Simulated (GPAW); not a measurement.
# AlP (F-43m) in GPAW: a series of runs

One crystal, AlP, is run at these levels: PBE, LDA; tasks: band structure, equation of state.

All numbers are computed with GPAW 26.7.0; they aren't measurements. Logs are shortened: lines on timing, memory, paths and dates and some standing lists are left out, and cuts for length are marked. The log counts tension as positive stress, the text compression.

**What was measured.**

From a printed reference work, data compilation, for a bulk crystal of AlP at 4.2 K: band gap 2.505 eV (indirect).

How close the calculation comes is told below.

### 1 The structure

It takes space group F-43m (No. 216, cubic). Conventional cell: a = 5.451 Å, b = 5.451 Å, c = 5.451 Å, α = 90.00°, β = 90.00°, γ = 90.00°. Around P (site symmetry -43m) lie 4 Al at 2.36 Å. Al (site symmetry -43m) is surrounded by 4 P at 2.36 Å.

### 2 Band structure, PBE

The input, run.py:

```python
import spglib
from ase import Atoms
from ase.dft.bandgap import bandgap
from ase.io import read, write
from gpaw import GPAW

atoms = read('AlP.cif')
cell, positions, numbers = spglib.find_primitive(
    (atoms.cell[:], atoms.get_scaled_positions(), atoms.numbers), symprec=1e-4)
atoms = Atoms(numbers, cell=cell, scaled_positions=positions, pbc=True)

calc = GPAW(mode='lcao',
            h=0.2,
            basis='dzp',
            xc='PBE',
            kpts={'size': (8, 8, 8), 'gamma': True},
            occupations={'name': 'fermi-dirac', 'width': 0.05},
            convergence={'density': 1e-05, 'energy': 1e-05},
            maxiter=150,
            txt='gpaw.txt')
atoms.calc = calc
energy = atoms.get_potential_energy()
forces = atoms.get_forces()
calc.write('gs.gpw')
write('result.traj', atoms)
print(f'Energy: {energy:.6f} eV')
print('Forces (eV/A):')
print(forces.round(4))
print('Fermi level:', round(calc.get_fermi_level(), 4), 'eV')
print(f'Gap: {bandgap(calc)[0]:.4f} eV, direct: {bandgap(calc, direct=True)[0]:.4f} eV')

path = atoms.cell.bandpath('GXWKGLUWLK,UX', npoints=60, eps=1e-4)
bs_calc = calc.fixed_density(kpts=path, symmetry='off', txt='bands.txt')
bs = bs_calc.band_structure()
bs.write('bs.json')
print(f'Gap on the path: {bandgap(bs_calc)[0]:.4f} eV')
```

The input, AlP.cif:

```cif
data_AlP
_cell_length_a 5.45100000
_cell_length_b 5.45100000
_cell_length_c 5.45100000
_cell_angle_alpha 90.00000000
_cell_angle_beta 90.00000000
_cell_angle_gamma 90.00000000
_space_group_name_H-M_alt 'F-43m'
_space_group_name_Hall 'F -4 2 3'
_space_group_IT_number 216
loop_
_space_group_symop_operation_xyz
'x,y,z'
'y,-x,-z'
'-x,-y,z'
'-y,x,-z'
'x,-y,-z'
'y,x,z'
'-x,y,-z'
'-y,-x,z'
'z,x,y'
'-z,y,-x'
'z,-x,-y'
'-z,-y,x'
'-z,x,-y'
'z,y,x'
'-z,-x,y'
'z,-y,-x'
'y,z,x'
'-x,-z,y'
'-y,z,-x'
'x,-z,-y'
'-y,-z,x'
'x,z,y'
'y,-z,-x'
'-x,z,-y'
'x,y+1/2,z+1/2'
'y,-x+1/2,-z+1/2'
'-x,-y+1/2,z+1/2'
'-y,x+1/2,-z+1/2'
'x,-y+1/2,-z+1/2'
'y,x+1/2,z+1/2'
'-x,y+1/2,-z+1/2'
'-y,-x+1/2,z+1/2'
'z,x+1/2,y+1/2'
'-z,y+1/2,-x+1/2'
'z,-x+1/2,-y+1/2'
'-z,-y+1/2,x+1/2'
'-z,x+1/2,-y+1/2'
'z,y+1/2,x+1/2'
'-z,-x+1/2,y+1/2'
'z,-y+1/2,-x+1/2'
'y,z+1/2,x+1/2'
'-x,-z+1/2,y+1/2'
'-y,z+1/2,-x+1/2'
'x,-z+1/2,-y+1/2'
'-y,-z+1/2,x+1/2'
'x,z+1/2,y+1/2'
'y,-z+1/2,-x+1/2'
'-x,z+1/2,-y+1/2'
'x+1/2,y,z+1/2'
'y+1/2,-x,-z+1/2'
'-x+1/2,-y,z+1/2'
'-y+1/2,x,-z+1/2'
'x+1/2,-y,-z+1/2'
'y+1/2,x,z+1/2'
'-x+1/2,y,-z+1/2'
'-y+1/2,-x,z+1/2'
'z+1/2,x,y+1/2'
'-z+1/2,y,-x+1/2'
'z+1/2,-x,-y+1/2'
'-z+1/2,-y,x+1/2'
'-z+1/2,x,-y+1/2'
'z+1/2,y,x+1/2'
'-z+1/2,-x,y+1/2'
'z+1/2,-y,-x+1/2'
'y+1/2,z,x+1/2'
'-x+1/2,-z,y+1/2'
'-y+1/2,z,-x+1/2'
'x+1/2,-z,-y+1/2'
'-y+1/2,-z,x+1/2'
'x+1/2,z,y+1/2'
'y+1/2,-z,-x+1/2'
'-x+1/2,z,-y+1/2'
'x+1/2,y+1/2,z'
'y+1/2,-x+1/2,-z'
'-x+1/2,-y+1/2,z'
'-y+1/2,x+1/2,-z'
'x+1/2,-y+1/2,-z'
'y+1/2,x+1/2,z'
'-x+1/2,y+1/2,-z'
'-y+1/2,-x+1/2,z'
'z+1/2,x+1/2,y'
'-z+1/2,y+1/2,-x'
'z+1/2,-x+1/2,-y'
'-z+1/2,-y+1/2,x'
'-z+1/2,x+1/2,-y'
'z+1/2,y+1/2,x'
'-z+1/2,-x+1/2,y'
'z+1/2,-y+1/2,-x'
'y+1/2,z+1/2,x'
'-x+1/2,-z+1/2,y'
'-y+1/2,z+1/2,-x'
'x+1/2,-z+1/2,-y'
'-y+1/2,-z+1/2,x'
'x+1/2,z+1/2,y'
'y+1/2,-z+1/2,-x'
'-x+1/2,z+1/2,-y'
loop_
_atom_site_label
_atom_site_type_symbol
_atom_site_symmetry_multiplicity
_atom_site_Wyckoff_symbol
_atom_site_fract_x
_atom_site_fract_y
_atom_site_fract_z
_atom_site_occupancy
P1 P 4 c 0.2500000000 0.2500000000 0.2500000000 1
Al1 Al 4 a 0.0000000000 0.0000000000 0.0000000000 1
```

Potentials or basis: GPAW PAW data sets (gpaw-data 1.2.1), lcao:dzp.

Command:

```sh
$ OMP_NUM_THREADS=1 python run.py
```

gpaw.txt:

```text
__  _  _
 | _ |_)|_||  |
 |__||  | ||/\| - 26.7.0

Input parameters:
  mode=LCAO(),
  basis={'default': 'dzp'},
  convergence={'density': 1e-05, 'energy': 1e-05},
  h=0.2,
  kpts=MonkhorstPack(size=(8, 8, 8), gamma=True),
  maxiter=150,
  occupations=Occupations(name='fermi-dirac', width=0.05),
  xc=XC(name='PBE')

           P

       Al

Atoms  # Å, Bohr magnetons
|   | symbol |        x |        y |        z |    initial magnetic moments |
|---|--------|----------|----------|----------|-----------------------------|
| 0 |      P | 1.362750 | 1.362750 | 1.362750 | ( 0.0000,  0.0000,  0.0000) |
| 1 |     Al | 0.000000 | 0.000000 | 0.000000 | ( 0.0000,  0.0000,  0.0000) |

Unit cell  # Å
| periodic |        x |        y |        z |  lengths |    angles |
|----------|----------|----------|----------|----------|-----------|
|      yes | 0.000000 | 2.725500 | 2.725500 | 3.854439 | 60.000000 |
|      yes | 2.725500 | 0.000000 | 2.725500 | 3.854439 | 60.000000 |
|      yes | 2.725500 | 2.725500 | 0.000000 | 3.854439 | 60.000000 |

Number of symmetries: 24
Symmetry operations  # r_c * U_cc + t_c -> r_c
|    | kind |            matrix            |
|----|------|------------------------------|
|  0 |  E   |  1, 0, 0,  0, 1, 0,  0, 0, 1 |
|  1 |  σ   |  1, 0, 0,  0, 0, 1,  0, 1, 0 |
|  2 |  σ   |  1, 0,-1,  0, 1,-1,  0, 0,-1 |
|  3 |  C3  |  1, 0,-1,  0, 0,-1,  0, 1,-1 |
|  4 |  C3  |  1,-1, 0,  0,-1, 1,  0,-1, 0 |
|  5 |  σ   |  1,-1, 0,  0,-1, 0,  0,-1, 1 |
|  6 |  σ   |  0, 1, 0,  1, 0, 0,  0, 0, 1 |
|  7 |  C3  |  0, 1, 0,  0, 0, 1,  1, 0, 0 |
|  8 |  C2  |  0, 1,-1,  1, 0,-1,  0, 0,-1 |
|  9 |  S4  |  0, 1,-1,  0, 0,-1,  1, 0,-1 |
| 10 |  C3  |  0, 0, 1,  1, 0, 0,  0, 1, 0 |
| 11 |  σ   |  0, 0, 1,  0, 1, 0,  1, 0, 0 |
| 12 |  S4  |  0, 0,-1,  1, 0,-1,  0, 1,-1 |
| 13 |  C3  |  0, 0,-1,  0, 1,-1,  1, 0,-1 |
| 14 |  S4  |  0,-1, 1,  1,-1, 0,  0,-1, 0 |
| 15 |  C2  |  0,-1, 1,  0,-1, 0,  1,-1, 0 |
| 16 |  C3  |  0,-1, 0,  1,-1, 0,  0,-1, 1 |
| 17 |  S4  |  0,-1, 0,  0,-1, 1,  1,-1, 0 |
| 18 |  S4  | -1, 1, 0, -1, 0, 1, -1, 0, 0 |
| 19 |  C3  | -1, 1, 0, -1, 0, 0, -1, 0, 1 |
| 20 |  C3  | -1, 0, 1, -1, 1, 0, -1, 0, 0 |
| 21 |  S4  | -1, 0, 1, -1, 0, 0, -1, 1, 0 |
| 22 |  σ   | -1, 0, 0, -1, 1, 0, -1, 0, 1 |
| 23 |  C2  | -1, 0, 0, -1, 0, 1, -1, 1, 0 |

BZ-sampling:
  Number of BZ points: 512
  Number of IBZ points: 29

  Monkhorst-Pack size: [8, 8, 8]
  Monkhorst-Pack shift: [0.0625, 0.0625, 0.0625]

K-points  # in reciprocal-cell coordinates
|     |                                coordinates |     weight |
|-----|--------------------------------------------|------------|
|   0 | (  0.00000000,   0.00000000,   0.00000000) | 0.00195312 |
|   1 | (  0.12500000,   0.12500000,   0.00000000) | 0.01171875 |
|   2 | (  0.12500000,   0.12500000,   0.12500000) | 0.01562500 |
|   3 | (  0.25000000,   0.12500000,   0.12500000) | 0.02343750 |
|   4 | (  0.25000000,   0.25000000,   0.00000000) | 0.01171875 |
|   5 | (  0.25000000,   0.25000000,   0.12500000) | 0.04687500 |
|   6 | (  0.25000000,   0.25000000,   0.25000000) | 0.01562500 |
|   7 | (  0.37500000,   0.25000000,  -0.37500000) | 0.04687500 |
|   8 | (  0.37500000,   0.25000000,   0.12500000) | 0.04687500 |
|   9 | (  0.37500000,   0.25000000,   0.25000000) | 0.04687500 |
| ... |                                            |            |
|  28 | (  0.50000000,   0.50000000,   0.50000000) | 0.00781250 |

basis functions: 26
Spin-components: 1 (collinear spins)
Bands:           8
Projectors:      10
Spin-degeneracy: 2
Datatype:        <class 'complex'>

Parallelization:
  kpt:    1
  domain: 1
  band:   1
[... 231 lines left out ...]
      Number of RI-basis functions 0

  Al:
    name:    Aluminium
    Z:       13.0
    valence: 3
    core:    10
    charge:  0.0  # [|e|]
    compensation charges:
      type: gauss
      rc: 0.34  # [Å]
      lmax: 2
    cutoffs:
      filter: 1.91  # [Å]
      core: 2.36  # [Å]
    projectors
    | kind |    occ | energy [eV] | rcut [Å] |
    |------|--------|-------------|----------|
    |   3s |  2.000 |      -7.753 |    1.085 |
    |   3p |  1.000 |      -2.712 |    1.085 |
    |    s |        |      19.459 |    1.085 |
    |    p |        |      24.499 |    1.085 |
    |    d |        |       0.000 |    1.085 |

    LCAO basis set for Al:
      Name: dzp
      File: <dir>
      Number of radial functions: 5
      Number of spherical harmonics: 13
        l=0, rc=7.8750 Bohr: 3s-sz confined orbital
        l=1, rc=10.4219 Bohr: 3p-sz confined orbital
        l=0, rc=4.6094 Bohr: 3s-dz split-valence wave
        l=1, rc=6.2812 Bohr: 3p-dz split-valence wave
        l=2, rc=10.4219 Bohr: d-type Gaussian polarization
      Number of RI-basis functions 0

Reference energy: -15906.336924  # eV

eigensolver:
  <gpaw.new.lcao.eigensolver.LCAOEigensolver object>
density mixing:
  MSR1-Mixer
  Pratt-step length: 0.05
  Maximum mixing coefficient: 0.75
  Old densities: 10
  SVD Regularization: 0.005
  Good broyden scale: 1.0
  Trust region scale: 1.0
  Backstep threshold: 4.0
  History deletion threshold: 6.0
  Fourier metric: weight=20.0, sigma=0.015

occupation numbers:
  Fermi-Dirac:
    width: 0.0500  # eV

FastPoissonSolver using
    Stencil: 12*3+1=37 point O(h^6) finite-difference Laplacian
    FFT axes: [np.int64(0), np.int64(1), np.int64(2)]
    FST axes: []

xc functional:
  name: PBE with 2 nearest neighbor stencil
interpolation: tri-quintic # 5. degree polynomial

convergence criteria:
- Maximum integral of absolute [dens]ity change: 1e-05 electrons / valence electron
- Maximum [total energy] change in last 3 cyles: 1e-05 eV / valence electron
- Maximum integral of absolute [eigenst]ate change: 4e-08 eV^2 / valence electron
maximum number of iterations: 150

SCF iterations
|iter     | |      energy | eigst |  dens |
|---------|-|-------------|-------|-------|
|iter:   1| |  -10.199620 |      c|       |
|iter:   2| |  -10.173326 |      c| -0.85 |
|iter:   3| |  -10.083271 |      c| -0.88 |
|iter:   4| |  -10.086235 |      c| -1.51 |
|iter:   5| |  -10.086483 |      c| -2.05 |
|iter:   6| |  -10.086483 |      c| -3.29 |
|iter:   7| |  -10.086483c|      c| -3.93 |
|iter:   8| |  -10.086483c|      c| -4.63 |
|iter:   9| |  -10.086483c|      c| -5.87c|

Converged in 9 steps
Energy contributions relative to reference atoms: (reference = -15906.336924)

Energy contributions:
  Kinetic:          16.197330
  Coulomb:         -14.142384
  Zero:              0.016794
  External:          0.000000
  Xc:              -12.158223
  Entropy:          -0.000000
  Spinorbit:         0.000000
  ----------------------------
  Free energy:     -10.086483
  Extrapolated:    -10.086483

dipole moment: (-12.340080, -12.340080, -12.340080)  # |e|*Ang

Fermi level: 5.135
Eigenvalues  # (at kpt = [0.000, 0.000, 0.000])
| band index |      eig [eV] | occ [0-2] |
|------------|---------------|-----------|
|          0 |        -7.246 |     2.000 |
|          1 |         4.328 |     2.000 |
|          2 |         4.329 |     2.000 |
|          3 |         4.329 |     2.000 |
|          4 |         7.698 |     0.000 |
|          5 |         9.042 |     0.000 |
|          6 |         9.043 |     0.000 |
|          7 |         9.043 |     0.000 |

Gap: 1.594 eV
Transition (v -> c):
  (s=0, k=0, n=3, [0.00, 0.00, 0.00]) -> (s=0, k=24, n=4, [0.50, 0.50, 0.00])
Direct/indirect transitions are different
Direct gap: 3.370 eV
Transition at: (s=0, k=0, n=3, [0.00, 0.00, 0.00])

Forces  # eV/Ang
|       x |        y |        z |
|---------|----------|----------|
| 0.00000 | -0.00000 |  0.00000 |  # P    0
| 0.00000 | -0.00000 | -0.00000 |  # Al   1

# Writing to gs.gpw (mode='')
```

Wall time 70 s (1 thread of Intel Xeon Platinum 8488C (Sapphire Rapids), shared host); peak memory 0.17 GiB.

What came out:

```
Free energy             : -10.0865 eV
Band gap on the k mesh  : 1.59 eV, indirect (least direct gap 3.37 eV)
Band gap along the path : 1.59 eV, indirect (least direct gap 3.37 eV)
```

Levels at the corners of the path, in eV from the valence-band top:
| point | band 1 | band 2 | band 3 | band 4 | band 5 | band 6 | band 7 |
| --- | --- | --- | --- | --- | --- | --- | --- |
| Γ | -11.57 | 0.00 | 0.00 | 0.00 | 3.37 | 4.71 | 4.71 |
| X | -9.20 | -5.38 | -2.14 | -2.14 | 1.59 | 2.64 | 11.31 |
| W | -9.15 | -4.99 | -3.22 | -2.87 | 4.45 | 6.19 | 6.31 |
| K | -9.23 | -5.09 | -3.47 | -1.76 | 2.48 | 5.29 | 8.91 |
| Γ | -11.57 | 0.00 | 0.00 | 0.00 | 3.37 | 4.71 | 4.71 |
| L | -9.88 | -5.60 | -0.78 | -0.78 | 2.88 | 5.02 | 5.02 |
| U | -9.23 | -5.09 | -3.47 | -1.76 | 2.48 | 5.29 | 8.91 |
| W | -9.15 | -4.99 | -3.22 | -2.87 | 4.45 | 6.19 | 6.31 |
| L | -9.88 | -5.60 | -0.78 | -0.78 | 2.88 | 5.02 | 5.02 |
| K | -9.23 | -5.09 | -3.47 | -1.76 | 2.48 | 5.29 | 8.91 |
| U | -9.23 | -5.09 | -3.47 | -1.76 | 2.48 | 5.29 | 8.91 |
| X | -9.20 | -5.38 | -2.14 | -2.14 | 1.59 | 2.64 | 11.31 |

Caveat: the real-space grid adds noise to forces; the basis of atomic orbitals isn't converged, which shifts pressures, moduli and gaps.

### 3 Equation of state, LDA

The input, run.py:

```python
import spglib
from ase import Atoms
from ase.eos import EquationOfState
from ase.io import Trajectory, read
from ase.units import GPa
from gpaw import GPAW, PW

atoms = read('AlP.cif')
cell, positions, numbers = spglib.find_primitive(
    (atoms.cell[:], atoms.get_scaled_positions(), atoms.numbers), symprec=1e-4)
atoms = Atoms(numbers, cell=cell, scaled_positions=positions, pbc=True)

traj = Trajectory('eos.traj', 'w')
volumes, energies = [], []
for x in [0.94, 0.96, 0.98, 1.0, 1.02, 1.04, 1.06]:
    a = atoms.copy()
    a.set_cell(atoms.cell * x**(1 / 3), scale_atoms=True)
    calc = GPAW(mode=PW(600),
                xc='LDA',
                kpts={'size': (8, 8, 8), 'gamma': True},
                occupations={'name': 'fermi-dirac', 'width': 0.05},
                nbands=11,
                convergence={'density': 1e-05, 'energy': 1e-05},
                maxiter=150,
                txt=f'eos-{x:.2f}.txt')
    a.calc = calc
    energies.append(a.get_potential_energy(force_consistent=True))
    volumes.append(a.get_volume())
    p = -a.get_stress()[:3].mean() / GPa
    calc.write(f'eos-{x:.2f}.gpw')
    traj.write(a)
    print(f'{x:.2f} {volumes[-1]:10.4f} A^3 {energies[-1]:14.6f} eV {p:9.3f} GPa', flush=True)

v0, e0, B = EquationOfState(volumes, energies, eos='birchmurnaghan').fit()
print(f'V0 = {v0:.4f} A^3, E0 = {e0:.6f} eV, B0 = {B / GPa:.2f} GPa')
```

AlP.cif is that of step 2.

Potentials or basis: the program's PAW data sets (release 1.2.1) made for this functional, pw.

Command:

```sh
$ OMP_NUM_THREADS=1 python run.py
```

Wall time 42 s (1 thread of Intel Xeon Platinum 8488C (Sapphire Rapids), shared host); peak memory 0.24 GiB.

The run converged. Its results:

| Item | Value |
| --- | --- |
| Equilibrium volume | 20.09 Å³/atom |
| Bulk modulus | 90 GPa |
| Pressure derivative of the bulk modulus | 4.2 |

Energy against volume, from the lowest point:
| volume (Å³/atom) | energy (meV/atom) |
| --- | --- |
| 19.031 | 17.09 |
| 19.436 | 6.12 |
| 19.841 | 0.61 |
| 20.246 | 0.00 |
| 20.651 | 3.82 |
| 21.056 | 11.63 |
| 21.461 | 23.02 |

LDA usually gives volumes a few per cent too small. Zero-point motion and thermal expansion aren't in these numbers.

### 4 How close it comes

Step 2. Measured gap of AlP: 2.505 eV (indirect; 4.2 K; a printed reference work, data compilation). This calculation gives 1.59 eV (-0.91 eV). The value is that of PBE in an atomic basis (GPAW PAW data sets (gpaw-data 1.2.1), lcao:dzp), whose error adds to the functional's,, without temperature or zero-point motion. Semilocal functionals fall short of measured gaps as a rule.
